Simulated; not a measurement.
## Two inputs for H3OF

This input was run with an electronic-structure code:

```yaml
crystal:
  lattice:
    - [6.21, 0.0, 0.0]
    - [0.0, 4.172, 0.0]
    - [0.0, 0.0, 6.195]
  atoms:
    - { symbol: H, position: [0.3882902401, 0.4540157359, 0.2646534003] }
    - { symbol: H, position: [0.1117097599, 0.5459842641, 0.7646534003] }
    - { symbol: H, position: [0.8882902401, 0.0459842641, 0.2353465997] }
    - { symbol: H, position: [0.6117097599, 0.9540157359, 0.7353465997] }
    - { symbol: H, position: [0.6117097599, 0.5459842641, 0.7353465997] }
    - { symbol: H, position: [0.8882902401, 0.4540157359, 0.2353465997] }
    - { symbol: H, position: [0.1117097599, 0.9540157359, 0.7646534003] }
    - { symbol: H, position: [0.3882902401, 0.0459842641, 0.2646534003] }
    - { symbol: H, position: [0.3027078309, 0.25, 0.0476271637] }
    - { symbol: H, position: [0.1972921691, 0.75, 0.5476271637] }
    - { symbol: H, position: [0.8027078309, 0.25, 0.4523728363] }
    - { symbol: H, position: [0.6972921691, 0.75, 0.9523728363] }
    - { symbol: O, position: [0.4137820471, 0.25, 0.1727511538] }
    - { symbol: O, position: [0.0862179529, 0.75, 0.6727511538] }
    - { symbol: O, position: [0.9137820471, 0.25, 0.3272488462] }
    - { symbol: O, position: [0.5862179529, 0.75, 0.8272488462] }
    - { symbol: F, position: [0.3518264519, 0.75, 0.3771380673] }
    - { symbol: F, position: [0.1481735481, 0.25, 0.8771380673] }
    - { symbol: F, position: [0.8518264519, 0.75, 0.1228619327] }
    - { symbol: F, position: [0.6481735481, 0.25, 0.6228619327] }
kpoints:
  mp_grid: { grid: [4, 5, 4] }
scf:
  occupations: { method: fermi_dirac, width: 0.02 }
  max_iter: 100
hamiltonian:
  xc: pbe
  pseudopotentials: { kind: paw }
output:
  forces: true
  stress: true
  populations: true
  efg:
    quadrupole_moments_barn: { H: 0.00285783, O: -0.02558 }
    contact_densities: true
basis:
  ecutwfc: "50 eV"
```

```sh
dft run input.yaml --threads 1 --pin off --max-ram 3072MiB --backend cpu --events-out ev --progress --plain --runs-dir out
```

It converged. Of its output the block on the nuclei alone is shown, without the SCF iterations, energies, forces and stress (one atom of each set):

```
--- PAW observables at the nuclei: V_zz in 10²¹ V/m², potentials from the cell's mean, atoms counted from 1 ---
  atom   1  H  V_zz =   +14.120152   η = 0.0277   by run symmetry: allowed   C_q = +0.9757 MHz
            electrostatic potential = -27.176325 V   contact ρ = none
  atom   9  H  V_zz =   +14.203196   η = 0.0319   by run symmetry: allowed   C_q = +0.9815 MHz
            electrostatic potential = -27.118704 V   contact ρ = none
  atom  13  O  V_zz =    -1.523812   η = 0.0449   by run symmetry: allowed   C_q = +0.9425 MHz
            electrostatic potential = -536.366494 V   contact ρ = none
  atom  17  F  V_zz =    -0.343347   η = 0.3007   by run symmetry: allowed
            electrostatic potential = -612.309935 V   contact ρ = 3177.420526 e/Å³
```

Q: Can these gradients be trusted, and how do they compare with a run on standard settings?

A: No. Against the standard input the change is `basis.ecutwfc`: not typed → 50 eV; `scf.max_iter`: not typed → 100. A site carries the number of its first atom; V_zz in 10²¹ V/m².

```csv
site,V_zz standard,η standard,V_zz here,η here
H1,1.89,0.15,14.12,0.03
H9,1.84,0.18,14.20,0.03
O,-11.62,0.03,-1.52,0.04
F,-6.87,0.03,-0.34,0.30
```

The largest change of V_zz is on H9, from 1.84 to 14.20. Where |V_zz| stays above 0.1, η moves most on F, from 0.03 to 0.30. At these positions, which the reference run relaxed to, the changed run has forces up to 33.4 eV/Å, so its atoms aren't at their own equilibrium. Its pressure is 149 GPa, against 1 GPa in the reference run. New warnings: cutoff below recommended. The changed input holds a cutoff far too low, so its numbers aren't properties of the crystal.

Of two timed runs behind this (inputs of 20 atoms), the shorter needed 1.5 s of wall time and the longer 28 s, on one thread of Intel Xeon 6975P-C (Granite Rapids). The hosts were shared with other jobs. The program was a development build.
